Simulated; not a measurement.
Write the native input for the program that does the following.

- Task: relaxation of cell and atoms
- Functional: revPBE
- Potentials or basis: built-in PAW
- Cutoff: 420 eV (not typed: the program's choice for these potentials)
- k mesh: 10 × 10 × 10
- Occupations: fermi-dirac, width 0.05 eV
- Spin: no spin polarisation

Crystal: NbC (Niobocarbide).

```
Nb C
1.0
     0.00000    2.23455    2.23455
     2.23455    0.00000    2.23455
     2.23455    2.23455    0.00000
Nb C
1 1
Direct
  0.00000 0.00000 0.00000
  0.50000 0.50000 0.50000
```

One way to write it, as run:

input.yaml

```yaml
crystal:
  lattice:
    - [0.0, 2.23455, 2.23455]
    - [2.23455, 0.0, 2.23455]
    - [2.23455, 2.23455, 0.0]
  atoms:
    - { symbol: Nb, position: [0.0, 0.0, 0.0] }
    - { symbol: C, position: [0.5, 0.5, 0.5] }
hamiltonian:
  xc: revpbe
  pseudopotentials: { kind: paw }
kpoints:
  mp_grid: { grid: [10, 10, 10] }
scf:
  occupations: { method: fermi_dirac, width: 0.05 }
output:
  forces: true
  stress: true
relax:
  f_tol: 0.01
  max_steps: 40
  cell: { stress_tol: 0.05 }
```

Potentials or basis: built-in PAW.

Run with:

```console
$ dft run input.yaml --threads 2 --pin off --max-ram 5632MiB --backend cpu --events-out ev --progress --plain --runs-dir out
```

It gave:

* Relaxed volume: 11.38 Å³/atom
* Relaxed cell: a = 3.181 Å, b = 3.181 Å, c = 3.181 Å, α = 60.00°, β = 60.00°, γ = 60.00°
* Space group after relaxing (to 0.05 Å): Fm-3m (No. 225)
* Energy gained by relaxing: 4.0 meV/atom
* Ionic steps: 5
* Pressure after relaxing: 0.0 GPa
* Band gap on the k mesh: none (metal or under the smearing width)

Caveat: the plane-wave basis is chosen anew once the cell has moved, so the energies of steps on either side of that aren't comparable; the PAW data sets come from PBE, with cores solved anew for the run's functional, which leaves a small shift of forces and pressure.

Run time: 1.1 s on 2 threads of AMD EPYC 9R45 96-Core Processor (Zen 5) (shared host), peak memory 0.36 GiB.
